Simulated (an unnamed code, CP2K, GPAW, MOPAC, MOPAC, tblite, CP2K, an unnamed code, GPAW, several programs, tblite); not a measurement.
# What cheap methods get right for MgTePb2O6 (Elpasolite)

MgTePb2O6 (Elpasolite) is computed with 10 methods of unlike cost, up to r2SCAN.

Program: MOPAC, tblite, CP2K, the unnamed code, GPAW (versions at each run). Level of theory: no spin polarisation, static lattice; gaps from single points on the cell relaxed beforehand with r²SCAN. These are calculated values, not measurements.

4 further runs of the same task are left out: 4 set aside as unsound or not needed.

## 1. The system as given

Symmetry: Fm-3m, No. 225, cubic system. Conventional cell: a = 7.985 Å, b = 7.985 Å, c = 7.985 Å, α = 90.00°, β = 90.00°, γ = 90.00°. Mg (site symmetry m-3m) is surrounded by 6 O at 2.07 Å. Te (site symmetry m-3m) has 6 O at 1.92 Å in its first shell of neighbours. Pb (site symmetry -43m) is surrounded by 12 O at 2.82 Å. O (site symmetry 4mm) has 1 Te at 1.92 Å and 1 Mg at 2.07 Å and 4 O at 2.72 Å and 4 Pb at 2.82 Å in its first shell of neighbours.

As a file:

```
Mg Te Pb O
1.0
     0.00000    3.99246    3.99246
     3.99246    0.00000    3.99246
     3.99246    3.99246    0.00000
Mg Te Pb O
1 1 2 6
Direct
  0.00000 0.00000 0.00000
  0.50000 0.50000 0.50000
  0.25000 0.25000 0.25000
  0.75000 0.75000 0.75000
  0.74054 0.25946 0.25946
  0.25946 0.74054 0.25946
  0.25946 0.74054 0.74054
  0.74054 0.25946 0.74054
  0.25946 0.25946 0.74054
  0.74054 0.74054 0.25946
```

## 2. PM6 (semi-empirical, MOPAC 23.2.5)

The gap of PM6 and PM7 is a difference of Hartree-Fock-like orbital energies, with no screening; it often comes out too large, and it hangs on the parameters.

run.mop

```
PM6 1SCF GRADIENTS AUX(PRECISION=6) THREADS=1
crystal as a cluster of 1x1x1 conventional cells

Mg 0.000000 1 0.000000 1 0.000000 1
Te 3.992460 1 3.992460 1 3.992460 1
Pb 1.996230 1 1.996230 1 1.996230 1
Pb 5.988690 1 5.988690 1 5.988690 1
O 2.071786 1 3.992460 1 3.992460 1
O 3.992460 1 2.071786 1 3.992460 1
O 5.913135 1 3.992460 1 3.992460 1
O 3.992460 1 5.913135 1 3.992460 1
O 3.992460 1 3.992460 1 2.071786 1
O 3.992460 1 3.992460 1 5.913135 1
Mg 3.992460 1 3.992460 1 0.000000 1
Te 0.000000 1 0.000000 1 3.992460 1
Pb 5.988690 1 5.988690 1 1.996230 1
Pb 1.996230 1 1.996230 1 5.988690 1
O 6.064246 1 0.000000 1 3.992460 1
O 0.000000 1 6.064246 1 3.992460 1
O 1.920675 1 7.984920 1 3.992460 1
O 7.984920 1 1.920675 1 3.992460 1
O 0.000000 1 0.000000 1 2.071786 1
O 0.000000 1 0.000000 1 5.913135 1
Mg 3.992460 1 0.000000 1 3.992460 1
Te 0.000000 1 3.992460 1 0.000000 1
Pb 5.988690 1 1.996230 1 5.988690 1
Pb 1.996230 1 5.988690 1 1.996230 1
O 6.064246 1 3.992460 1 0.000000 1
O 0.000000 1 2.071786 1 0.000000 1
O 1.920675 1 3.992460 1 0.000000 1
O 7.984920 1 5.913135 1 0.000000 1
O 0.000000 1 3.992460 1 6.064246 1
O 0.000000 1 3.992460 1 1.920675 1
Mg 0.000000 1 3.992460 1 3.992460 1
Te 3.992460 1 0.000000 1 0.000000 1
Pb 1.996230 1 5.988690 1 5.988690 1
Pb 5.988690 1 1.996230 1 1.996230 1
O 2.071786 1 0.000000 1 0.000000 1
O 3.992460 1 6.064246 1 0.000000 1
O 5.913135 1 7.984920 1 0.000000 1
O 3.992460 1 1.920675 1 0.000000 1
O 3.992460 1 0.000000 1 6.064246 1
O 3.992460 1 0.000000 1 1.920675 1
Tv 7.984920 1 0.000000 1 0.000000 1
Tv 0.000000 1 7.984920 1 0.000000 1
Tv 0.000000 1 0.000000 1 7.984920 1
```

On the command line:

```sh
$ mopac run.mop
```

Standard output, cut to the lines that bear on the results:

```text
[...]
           Empirical Formula: O24 Mg4 Te4 Pb8  =    40 atoms
[...]
     SCF FIELD WAS ACHIEVED
[...]
                                                       MOPAC v23.2.5 Linux
          FINAL HEAT OF FORMATION =       -519.83857 KCAL/MOL =   -2175.00457 KJ/MOL
          H.o.F. per unit cell    =       -129.95964 KCAL, for 4 unit cells, unit cell = O6 Mg1 Te1 Pb2
          GRADIENT NORM           =        633.89465          =       100.22754 PER ATOM
          IONIZATION POTENTIAL    =          2.475463 EV
          HOMO LUMO ENERGIES (EV) =         -2.475  1.024
          NO. OF FILLED LEVELS    =        104
          MOLECULAR WEIGHT        =       2649.2056         POINT GROUP:  Cs
          VOLUME OF UNIT CELL     =        509.110 CUBIC ANGSTROMS
          DENSITY                 =          8.641 GRAMS/CC
                              A   =          7.985 ANGSTROMS
                              B   =          7.985 ANGSTROMS
                              C   =          7.985 ANGSTROMS
[...]
                             CARTESIAN COORDINATES
   1   Mg        0.000000000     0.000000000     0.000000000
   2   Te        3.992460000     3.992460000     3.992460000
   3   Pb        1.996230000     1.996230000     1.996230000
   4   Pb        5.988690000     5.988690000     5.988690000
   5    O        2.071786000     3.992460000     3.992460000
   6    O        3.992460000     2.071786000     3.992460000
   7    O        5.913135000     3.992460000     3.992460000
   8    O        3.992460000     5.913135000     3.992460000
   9    O        3.992460000     3.992460000     2.071786000
  10    O        3.992460000     3.992460000     5.913135000
  11   Mg        3.992460000     3.992460000     0.000000000
  12   Te        0.000000000     0.000000000     3.992460000
  13   Pb        5.988690000     5.988690000     1.996230000
[...]
              NET ATOMIC CHARGES AND DIPOLE CONTRIBUTIONS
  ATOM NO.   TYPE          CHARGE      No. of ELECS.   s-Pop       p-Pop
    1         Mg           0.804999        1.1950     0.68467     0.51033
    2         Te           1.909398        4.0906     1.78575     2.30485
    3         Pb           1.037321        2.9627     1.86731     1.09537
    4         Pb           1.035778        2.9642     1.87068     1.09354
    5          O          -0.773889        6.7739     1.81262     4.96127
    6          O          -0.795108        6.7951     1.80962     4.98548
    7          O          -0.773560        6.7736     1.81235     4.96121
    8          O          -0.794872        6.7949     1.80957     4.98530
    9          O          -0.802215        6.8022     1.80858     4.99363
   10          O          -0.802826        6.8028     1.80861     4.99422
   11         Mg           0.804984        1.1950     0.68470     0.51031
   12         Te           1.909391        4.0906     1.78574     2.30487
[...]
 * JOB ENDED NORMALLY *
[...]
```

It took 5.4 s on 1 thread of Arm Neoverse V2, shared host; peak memory 0.019 GiB.

Gap 3.50 eV. The 40 atoms of the cluster fold only a few k-points onto the zone centre, so gap and energy may not be converged in the cluster's size.

## 3. PM7 (semi-empirical, MOPAC 23.2.5)

run.mop

```
PM7 1SCF GRADIENTS AUX(PRECISION=6) THREADS=1
crystal as a cluster of 1x1x1 conventional cells

Mg 0.000000 1 0.000000 1 0.000000 1
Te 3.992460 1 3.992460 1 3.992460 1
Pb 1.996230 1 1.996230 1 1.996230 1
Pb 5.988690 1 5.988690 1 5.988690 1
O 2.071786 1 3.992460 1 3.992460 1
O 3.992460 1 2.071786 1 3.992460 1
O 5.913135 1 3.992460 1 3.992460 1
O 3.992460 1 5.913135 1 3.992460 1
O 3.992460 1 3.992460 1 2.071786 1
O 3.992460 1 3.992460 1 5.913135 1
Mg 3.992460 1 3.992460 1 0.000000 1
Te 0.000000 1 0.000000 1 3.992460 1
Pb 5.988690 1 5.988690 1 1.996230 1
Pb 1.996230 1 1.996230 1 5.988690 1
O 6.064246 1 0.000000 1 3.992460 1
O 0.000000 1 6.064246 1 3.992460 1
O 1.920675 1 7.984920 1 3.992460 1
O 7.984920 1 1.920675 1 3.992460 1
O 0.000000 1 0.000000 1 2.071786 1
O 0.000000 1 0.000000 1 5.913135 1
Mg 3.992460 1 0.000000 1 3.992460 1
Te 0.000000 1 3.992460 1 0.000000 1
Pb 5.988690 1 1.996230 1 5.988690 1
Pb 1.996230 1 5.988690 1 1.996230 1
O 6.064246 1 3.992460 1 0.000000 1
O 0.000000 1 2.071786 1 0.000000 1
O 1.920675 1 3.992460 1 0.000000 1
O 7.984920 1 5.913135 1 0.000000 1
O 0.000000 1 3.992460 1 6.064246 1
O 0.000000 1 3.992460 1 1.920675 1
Mg 0.000000 1 3.992460 1 3.992460 1
Te 3.992460 1 0.000000 1 0.000000 1
Pb 1.996230 1 5.988690 1 5.988690 1
Pb 5.988690 1 1.996230 1 1.996230 1
O 2.071786 1 0.000000 1 0.000000 1
O 3.992460 1 6.064246 1 0.000000 1
O 5.913135 1 7.984920 1 0.000000 1
O 3.992460 1 1.920675 1 0.000000 1
O 3.992460 1 0.000000 1 6.064246 1
O 3.992460 1 0.000000 1 1.920675 1
Tv 7.984920 1 0.000000 1 0.000000 1
Tv 0.000000 1 7.984920 1 0.000000 1
Tv 0.000000 1 0.000000 1 7.984920 1
```

On the command line:

```sh
$ mopac run.mop
```

Standard output, cut to the lines that bear on the results:

```text
[...]
           Empirical Formula: O24 Mg4 Te4 Pb8  =    40 atoms
[...]
     SCF FIELD WAS ACHIEVED
[...]
                                                       MOPAC v23.2.5 Linux
          FINAL HEAT OF FORMATION =      -1092.09054 KCAL/MOL =   -4569.30681 KJ/MOL
          H.o.F. per unit cell    =       -273.02263 KCAL, for 4 unit cells, unit cell = O6 Mg1 Te1 Pb2
          GRADIENT NORM           =        601.13063          =       95.04710 PER ATOM
          IONIZATION POTENTIAL    =          8.178835 EV
          HOMO LUMO ENERGIES (EV) =         -8.179 -1.221
          NO. OF FILLED LEVELS    =        104
          MOLECULAR WEIGHT        =       2649.2056         POINT GROUP:  Cs
          VOLUME OF UNIT CELL     =        509.110 CUBIC ANGSTROMS
          DENSITY                 =          8.641 GRAMS/CC
                              A   =          7.985 ANGSTROMS
                              B   =          7.985 ANGSTROMS
                              C   =          7.985 ANGSTROMS
[...]
              NET ATOMIC CHARGES AND DIPOLE CONTRIBUTIONS
  ATOM NO.   TYPE          CHARGE      No. of ELECS.   s-Pop       p-Pop
    1         Mg           1.205701        0.7943     0.45896     0.33533
    2         Te           2.908324        3.0917     1.68132     1.41036
    3         Pb           1.689903        2.3101     1.94197     0.36812
    4         Pb           1.689826        2.3102     1.94200     0.36817
    5          O          -1.249570        7.2496     1.94320     5.30637
    6          O          -1.249586        7.2496     1.94320     5.30639
    7          O          -1.248310        7.2483     1.94338     5.30493
    8          O          -1.248307        7.2483     1.94338     5.30493
    9          O          -1.249652        7.2497     1.94320     5.30646
   10          O          -1.248355        7.2484     1.94337     5.30498
   11         Mg           1.205717        0.7943     0.45895     0.33533
   12         Te           2.908319        3.0917     1.68132     1.41036
[...]
 * JOB ENDED NORMALLY *
[...]
```

It took 2.3 s on 1 thread of Arm Neoverse V2, shared host; peak memory 0.019 GiB.

Gap 6.96 eV. The 40 atoms of the cluster fold only a few k-points onto the zone centre, so gap and energy may not be converged in the cluster's size. 

## 4. GFN1-xTB (tight binding, tblite 0.8.0)

run.py

```python
import json
from ase import Atoms
from ase.build import make_supercell
from ase.units import Bohr, GPa, Hartree
from tblite.interface import Calculator

atoms = Atoms(['Mg', 'Te', 'Pb', 'Pb', 'O', 'O', 'O', 'O', 'O', 'O'],
              cell=[[0.0, 3.99246023, 3.99246023], [3.99246023, 0.0, 3.99246023], [3.99246023, 3.99246023, 0.0]],
              scaled_positions=[[0.0, 0.0, 0.0], [0.5, 0.5, 0.5], [0.25, 0.25, 0.25], [0.75, 0.75, 0.75], [0.740537735, 0.259462265, 0.259462265], [0.259462265, 0.740537735, 0.259462265], [0.259462265, 0.740537735, 0.740537735], [0.740537735, 0.259462265, 0.740537735], [0.259462265, 0.259462265, 0.740537735], [0.740537735, 0.740537735, 0.259462265]],
              pbc=True)
cluster = make_supercell(atoms, [[-1, 1, 1], [1, -1, 1], [1, 1, -1]])
calc = Calculator('GFN1-xTB', cluster.numbers, cluster.positions / Bohr, lattice=cluster.cell[:] / Bohr, periodic=cluster.pbc)
calc.set('temperature', 0.02 / Hartree)
calc.set('max-iter', 150)
res = calc.singlepoint()
levels = res.get('orbital-energies') * Hartree
nv = round(res.get('orbital-occupations').sum() / 2)
cells = len(cluster) // len(atoms)
out = {'energy_per_cell': res.get('energy') * Hartree / cells, 'homo': levels[nv - 1], 'lumo': levels[nv],
       'stress': (-res.get('virial') * Hartree / cluster.get_volume() / GPa).tolist(), 'charges': res.get('charges')[:len(atoms)].tolist(), 'electrons': 2 * nv / cells}
json.dump(out, open('results.json', 'w'))
for key, value in out.items():
    print(key, value)
```

On the command line:

```sh
$ python run.py
```

Standard output:

```text
------------------------------------------------------------
  cycle        total energy    energy error   density error
------------------------------------------------------------
      1     -131.8833830936  -1.3176116E+02   1.2579942E+00
      2     -142.4068060386  -1.0523423E+01   4.8448899E-01
      3     -143.0952086305  -6.8840259E-01   3.6571332E-01
      4     -143.9931828832  -8.9797425E-01   1.1566084E-01
      5     -143.7607623190   2.3242056E-01   1.6396405E-01
      6     -144.1115715163  -3.5080920E-01   3.6710926E-02
      7     -144.1254306356  -1.3859119E-02   1.5874758E-02
      8     -144.1289109833  -3.4803477E-03   4.0222623E-03
      9     -144.1291274585  -2.1647519E-04   7.0896249E-04
     10     -144.1291088855   1.8572914E-05   1.3682326E-03
     11     -144.1291327441  -2.3858539E-05   3.3590529E-04
     12     -144.1291342714  -1.5272737E-06   3.7325509E-05
     13     -144.1291342898  -1.8422014E-08   9.3633000E-06
------------------------------------------------------------

energy_per_cell -980.4883776292817
homo -16.866405620746516
lumo -15.226910350699171
stress [[-4.977009584513498, 9.55934146003842e-06, 9.559341339331562e-06], [9.559341459798629e-06, -4.977009584513848, 9.559341462571556e-06], [9.559341339606588e-06, 9.55934146253465e-06, -4.977009584513434]]
charges [0.7689111827873049, 0.6864780930258789, 0.7695651549593632, 0.7695635888815096, -0.49908718554330744, -0.49908718554330544, -0.4990874256257092, -0.49908742562570274, -0.49908718554330656, -0.49908742562568964]
electrons 52.0
```

Gap 1.64 eV; pressure -5.0 GPa. The 40 atoms of the cluster fold only a few k-points onto the zone centre, so gap and energy may not be converged in the cluster's size.

Further single points at scaled volumes (the reference cell, shape and fractional coordinates held; logs not shown):

```tsv
volume (Å³/atom)	energy (meV/atom, from the lowest)
11.20	52.6
11.96	0.0
12.73	2.6
13.49	42.8
14.26	108.8
```

A third-order Birch-Murnaghan fit gives V₀ = 12.29 Å³ an atom and B₀ = 156 GPa, with shape and fractional coordinates held.

## 5. GFN2-xTB (tight binding, tblite 0.8.0)

run.py

```python
import json
from ase import Atoms
from ase.build import make_supercell
from ase.units import Bohr, GPa, Hartree
from tblite.interface import Calculator

atoms = Atoms(['Mg', 'Te', 'Pb', 'Pb', 'O', 'O', 'O', 'O', 'O', 'O'],
              cell=[[0.0, 3.99246023, 3.99246023], [3.99246023, 0.0, 3.99246023], [3.99246023, 3.99246023, 0.0]],
              scaled_positions=[[0.0, 0.0, 0.0], [0.5, 0.5, 0.5], [0.25, 0.25, 0.25], [0.75, 0.75, 0.75], [0.740537735, 0.259462265, 0.259462265], [0.259462265, 0.740537735, 0.259462265], [0.259462265, 0.740537735, 0.740537735], [0.740537735, 0.259462265, 0.740537735], [0.259462265, 0.259462265, 0.740537735], [0.740537735, 0.740537735, 0.259462265]],
              pbc=True)
cluster = make_supercell(atoms, [[-1, 1, 1], [1, -1, 1], [1, 1, -1]])
calc = Calculator('GFN2-xTB', cluster.numbers, cluster.positions / Bohr, lattice=cluster.cell[:] / Bohr, periodic=cluster.pbc)
calc.set('temperature', 0.02 / Hartree)
calc.set('max-iter', 150)
res = calc.singlepoint()
levels = res.get('orbital-energies') * Hartree
nv = round(res.get('orbital-occupations').sum() / 2)
cells = len(cluster) // len(atoms)
out = {'energy_per_cell': res.get('energy') * Hartree / cells, 'homo': levels[nv - 1], 'lumo': levels[nv],
       'stress': (-res.get('virial') * Hartree / cluster.get_volume() / GPa).tolist(), 'charges': res.get('charges')[:len(atoms)].tolist(), 'electrons': 2 * nv / cells}
json.dump(out, open('results.json', 'w'))
for key, value in out.items():
    print(key, value)
```

On the command line:

```sh
$ python run.py
```

Standard output:

```text
------------------------------------------------------------
  cycle        total energy    energy error   density error
------------------------------------------------------------
      1     -125.4648799411  -1.2564811E+02   4.9378051E-01
      2     -124.8406849119   6.2419503E-01   2.6036179E-01
      3     -108.7335971173   1.6107088E+01   3.2422317E-01
      4     -131.2598111626  -2.2526214E+01   7.9282059E-02
      5     -131.9476560995  -6.8784494E-01   1.8824759E-02
      6     -131.9510332968  -3.3771972E-03   7.0808623E-03
      7     -131.9509329121   1.0038464E-04   4.9195216E-03
      8     -131.9518527239  -9.1981176E-04   1.6742487E-03
      9     -131.9518626136  -9.8896804E-06   1.2791764E-03
     10     -131.9518871556  -2.4542022E-05   6.8431692E-04
     11     -131.9519046179  -1.7462274E-05   2.0522651E-04
     12     -131.9519067469  -2.1290172E-06   1.2759582E-04
     13     -131.9519077691  -1.0221911E-06   7.6654593E-05
     14     -131.9519079778  -2.0872514E-07   3.7994082E-05
     15     -131.9519080621  -8.4277559E-08   2.7901410E-05
     16     -131.9519081174  -5.5372539E-08   3.2188412E-06
------------------------------------------------------------

energy_per_cell -897.6485771088667
homo -14.058987502831798
lumo -11.482245419422004
stress [[-8.882317416596232, 2.3619984718956074e-06, 2.361998511600311e-06], [2.3619984718410407e-06, -8.882317416596155, 2.3619984545827503e-06], [2.3619985114879636e-06, 2.361998454377724e-06, -8.88231741659632]]
charges [0.2609562717995214, 0.48312028683516384, 0.596793542051222, 0.5967987586636503, -0.3229419612142366, -0.32294196121424745, -0.32294212719649407, -0.3229421271964976, -0.32294196121426744, -0.32294212719650073]
electrons 52.0
```

Gap 2.58 eV; pressure -8.9 GPa. The 40 atoms of the cluster fold only a few k-points onto the zone centre, so gap and energy may not be converged in the cluster's size.

Further single points at scaled volumes (the reference cell, shape and fractional coordinates held; logs not shown):

```tsv
volume (Å³/atom)	energy (meV/atom, from the lowest)
11.20	22.5
11.96	0.0
12.73	27.1
13.49	81.0
14.26	151.3
```

A third-order Birch-Murnaghan fit gives V₀ = 11.87 Å³ an atom and B₀ = 166 GPa, with shape and fractional coordinates held.

[end of part 1 of 2]
